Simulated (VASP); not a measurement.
Here is a VASP 6.6.1 calculation.

The input INCAR:

```
PREC = Accurate
ENCUT = 600
EDIFF = 1E-6
ISMEAR = -1
SIGMA = 0.05
LREAL = F
LASPH = T
NELM = 80
ALGO = Normal
ISIF = 3
LWAVE = F
LCHARG = F
GGA = 91
IBRION = 2
NSW = 60
EDIFFG = -0.005
```

Contents of KPOINTS:

```
Automatic mesh
0
Gamma
  3 3 5
```

File POSCAR:

```
CaCl2
1.0
    6.4052384500      0.0000000000      0.0000000000
    0.0000000000      6.4052384500      0.0000000000
    0.0000000000      0.0000000000      4.1843254500
Ca Cl
2 4
Direct
    0.0000000000      0.0000000000      0.0000000000
    0.5000000000      0.5000000000      0.5000000000
    0.1967961300      0.8032038700      0.5000000000
    0.3032038700      0.3032038700      0.0000000000
    0.8032038700      0.1967961300      0.5000000000
    0.6967961300      0.6967961300      0.0000000000
```

Potentials or basis: VASP PAW PBE potentials, release 64 (Ca_sv, Cl).

Launch:

```console
$ cat potpaw_PBE.64/Ca_sv/POTCAR potpaw_PBE.64/Cl/POTCAR > POTCAR
$ mpirun -np 1 vasp_std > vasp.out
```

Problem. Estimate the relaxed volume.

Solution. 29.14 Å³/atom.

Problem. Estimate the space group after relaxing (to 0.05 Å).

Solution. P4_2/mnm (No. 136).

Problem. What does it give for the band gap on the k mesh?

Solution. 5.33 eV, direct.

Final structure:
```
Ca Cl
1.0
     6.45568    0.00000    0.00000
     0.00000    6.45568    0.00000
     0.00000    0.00000    4.19524
Ca Cl
2 4
Direct
  0.00000 0.00000 0.00000
  0.50000 0.50000 0.50000
  0.19635 0.80365 0.50000
  0.30365 0.30365 0.00000
  0.80365 0.19635 0.50000
  0.69635 0.69635 0.00000
```

Caveat: the PAW data sets were made with another functional, which shifts forces and pressure a little; an odd mesh through Γ misses points on the zone boundary, where band edges often lie. PW91 gaps usually lie below the measured ones, often by a third to a half.

The PW91 cell relaxation behind this (6 atoms in its input) needed 4.1 min of wall time on one MPI rank of AMD EPYC 7R43 (Zen 3). The host was shared, so the time is rough.
